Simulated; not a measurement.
# What moves the pressure of SnAs?

```
CELL_PARAMETERS angstrom
0.00000 2.84050 2.84050
2.84050 0.00000 2.84050
2.84050 2.84050 0.00000
ATOMIC_POSITIONS crystal
Sn 0.00000 0.00000 0.00000
As 0.50000 0.50000 0.50000
```

Atom numbers follow the list: Sn1, As2.

The conventional cell has a = 5.681 Å, b = 5.681 Å, c = 5.681 Å, α = 90.00°, β = 90.00°, γ = 90.00°. Around Sn (atom 1) lie 6 As at 2.84 Å. Around As (atom 2) lie 6 Sn at 2.84 Å.

The cell is COD entry 9008723, as deposited and not checked against the literature; nothing was relaxed. It differs from other determinations.

Method: DFT, PBE, all-electron LAPW, scalar-relativistic.

Settings: a Γ-centred 11×11×11 k mesh, Fermi–Dirac smearing of 0.05 eV, basis error target 0.5 meV/atom, no spin polarisation.

Spin–orbit coupling is off unless a change turns it on.

In this reference run the pressure is 4.8 GPa (positive in compression). Each change below is made alone, on the same k mesh, with fractional coordinates held unless an atom is moved; x, y and z are the Cartesian axes.

(1) Order the changes by the shift of the pressure, most negative first.
A. no relativity
B. functional pbesol
C. volume scaled by 0.975
D. spin-orbit coupling on
E. functional lda
F. functional r2scan

Results:

(1) E (-5.2 GPa), B (-3.5 GPa), F (-1.9 GPa), D (0.0 GPa), A (+0.4 GPa), C (+2.3 GPa).

Cost: 7 timed runs behind this (inputs of 2 atoms) needed 16 s to 2.3 min of wall time each (median 20 s), on one thread (processor not recorded). The program was a development build.
